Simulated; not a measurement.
**4 guesses for TiBr3 and where they end**

Computed with an electronic-structure code, DFT PBE, scalar-relativistic, plane waves, PAW. All cells share a 420 eV cutoff and Γ-centred k meshes spaced at most about 0.3 Å⁻¹ (about 0.25 or finer for metals, 2π included). Collinear spin in cells that started with moments and kept them past the coarse steps, no spin elsewhere.

Each guess was relaxed in cell and atoms at zero pressure, within the symmetry of its start. Temperature and zero-point effects are left out. Coordination counts Br atoms around Ti (those within 1.25 times the shortest such distance or 1.15 times the sum of covalent radii; a plus sign parts nearer from farther groups).

```
guess                   made from  start group  V start (Å³/atom)           end group  V end (Å³/atom)  coordination at the end  gap on mesh (eV)  largest moment (μB)  E over the lowest end (meV/atom)
    1  a cell as deposited in COD          R-3               28.2                 R-3             32.8                     Ti 6                 0                  0.8                                 0
    2                 random cell        P-6m2               29.6                   ?                ?                        ?                 ?                    ?                                 ?
    3                 random cell         Cmmm               29.3                Cmmm             34.3                     Ti 6                 0                  0.8                                65
    4                 random cell       P6/mmm               32.5  P6/mmm (anti-Li3N)             28.0                   Ti 2+6                 0                  0.9                               443
```

Guess 2 as it starts:

```cif
data_structure
_symmetry_space_group_name_H-M 'P 1'
_symmetry_Int_Tables_number 1
_cell_length_a 5.0555
_cell_length_b 5.0555
_cell_length_c 5.3414
_cell_angle_alpha 90.000
_cell_angle_beta 90.000
_cell_angle_gamma 120.000
_cell_volume 118.23
loop_
_atom_site_label
_atom_site_type_symbol
_atom_site_fract_x
_atom_site_fract_y
_atom_site_fract_z
_atom_site_occupancy
Ti1 Ti 0.33333 0.66667 0.50000 1
Br1 Br 0.52887 0.47113 0.00000 1
Br2 Br 0.52887 0.05773 0.00000 1
Br3 Br 0.94227 0.47113 0.00000 1
```

Q: Predict the end of this guess and its energy over the lowest end.

A: It ends in space group P-6m2 (No. 187), with a = 7.910 Å, c = 3.321 Å, 45.0 Å³/atom and no gap; its coordination is Ti 6, with moments up to 0.5 μB. It lies 65 meV/atom over the lowest end, above guess 1 and within the noise of guess 3. Counting Br atoms around Ti, this end and the lowest (guess 1) both have Ti 6.

```cif
data_structure
_symmetry_space_group_name_H-M 'P-6m2'
_symmetry_Int_Tables_number 187
_cell_length_a 7.9099
_cell_length_b 7.9099
_cell_length_c 3.3210
_cell_angle_alpha 90.000
_cell_angle_beta 90.000
_cell_angle_gamma 120.000
_cell_volume 179.94
loop_
_atom_site_label
_atom_site_type_symbol
_atom_site_symmetry_multiplicity
_atom_site_Wyckoff_symbol
_atom_site_fract_x
_atom_site_fract_y
_atom_site_fract_z
_atom_site_occupancy
Ti1 Ti 1 b 0.00000 0.00000 0.50000 1
Br1 Br 3 j 0.14468 0.85532 0.00000 1
```

Formation energies are uncorrected and refer to the elements' standard structures at the same level. The references include crystalline Br.

Q: Is the lowest end bound against the elements?

A: Yes: its formation energy is −1.23 eV/atom. It lies below the elements, which doesn't yet make it stable against other compounds or structures.

The k mesh leaves some 4 meV/atom of noise in the energy of each metallic cell. No dispersion correction is applied, so the spacing and binding between layers, chains or molecules are poorly described (R-3, P-6m2, Cmmm), and this can change margins and order among such cells. In such compounds of Ti a zero gap at this level may well be an artefact, since no Hubbard U is applied. The reference form of Br is held partly by dispersion forces, which this level lacks. The magnetic state reached may not be the lowest. Cells relaxed within their symmetry can be saddle points. Some candidate types were left out of the draw beforehand, so a known form may be missing.

Run times: 4 of the runs behind this (PBE cell relaxation; inputs of 4 to 8 atoms) needed 1.9 to 8.3 min of wall time each, on one thread of Arm Neoverse V2. Launch command: `dft run input.yaml --threads 1 --pin off --max-ram 2560MiB --backend cpu --events-out ev --progress --plain --runs-dir out`. The hosts were shared with other jobs. The program was a development build.
